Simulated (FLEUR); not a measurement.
Runs of FLEUR MaX-R8.1 (later development tree) on CrB2. The structure is hexagonal, space group P6/mmm (No. 191). The conventional cell has a = 2.970 Å, b = 2.970 Å, c = 3.070 Å, α = 90.00°, β = 90.00°, γ = 120.00°. Cr (site symmetry 6/mmm) has 12 B at 2.30 Å as nearest neighbours. B (site symmetry -6m2) is surrounded by 3 B at 1.71 Å. 

```csv
U,gap on the mesh (eV),moment (μB)
Cr d U = 0.0 eV,none,1.07
Cr d U = 5 eV,none,2.66
Cr d U = 2 eV,none,(b)
Cr d U = 4 eV,none,2.47
Cr d U = 6 eV,none,(a)
Cr d U = 3 eV,none,2.31
```

Alike in all rows: task single point; level PBEsol+U; potentials or basis all-electron, FLAPW; spin collinear, ferromagnetic start; cell as given; k mesh 8 × 8 × 7; smearing fermi-dirac 0.05 eV; kmax 4.83 1/bohr.

**Question.** Estimate the missing entries.

**Answer.** (a) 2.76; (b) 2.08.

Caveats: a cell with one magnetic atom can't hold antiferromagnetic order, which such compounds often take; the U is typed as a test and isn't derived for this compound.

A gap of «none» marks a metal or a gap under the smearing width.

Runs at the PBE level aren't shown here.

Time and hardware: 6 timed runs behind this (PBEsol+U single point; inputs of 3 atoms) took 99 s to 2.5 min of wall time each (median 1.8 min), on one thread of Arm Neoverse V1. Launch command: `inpgen -f crystal.txt -profile fastHighL; fleur_MPI`. The hosts were shared, so the times are rough.
